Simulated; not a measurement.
Crystal: MnRh.

```
Rh Mn
1.0
     3.04400    0.00000    0.00000
     0.00000    3.04400    0.00000
     0.00000    0.00000    3.04400
Rh Mn
1 1
Direct
  0.50000 0.50000 0.50000
  0.00000 0.00000 0.00000
```

Base run:

| Quantity | Value |
| --- | --- |
| Program | unnamed code |
| Functional | PBE |
| Potentials or basis | built-in PAW |
| Cutoff | 420 eV (not typed: the program's choice for these potentials) |
| k mesh | 7 × 7 × 7 |
| Occupations | fermi-dirac, width 0.05 eV |
| Spin | collinear spin, ferromagnetic start |
| Starting moments | [0.3, 2.0] μB |
| Fixed moment | 2.3 μB |

Its results: pressure -9.3 GPa; site moments Rh -0.26; Mn +2.55 μB.

Problem. The run is repeated on the same cell with these changes: fixed moment from 2.3 μB to 3.4 μB; moments at the start from [0.3, 2.0] to [0.44, 2.96]. What comes out?

Solution. Pressure -5.2 GPa; site moments Rh +0.18; Mn +3.18 μB.

Caveats: the total moment is fixed, so each spin has its own Fermi level; the thresholds are loose for stress; the starting moments weren't kept (some runs).

Time and hardware: of two timed runs behind this (PBE single point; inputs of 2 atoms), the shorter needed 1.4 s of wall time and the longer 1.6 s, on 2 threads of Arm Neoverse V1. The hosts were shared, and the program was a development build.
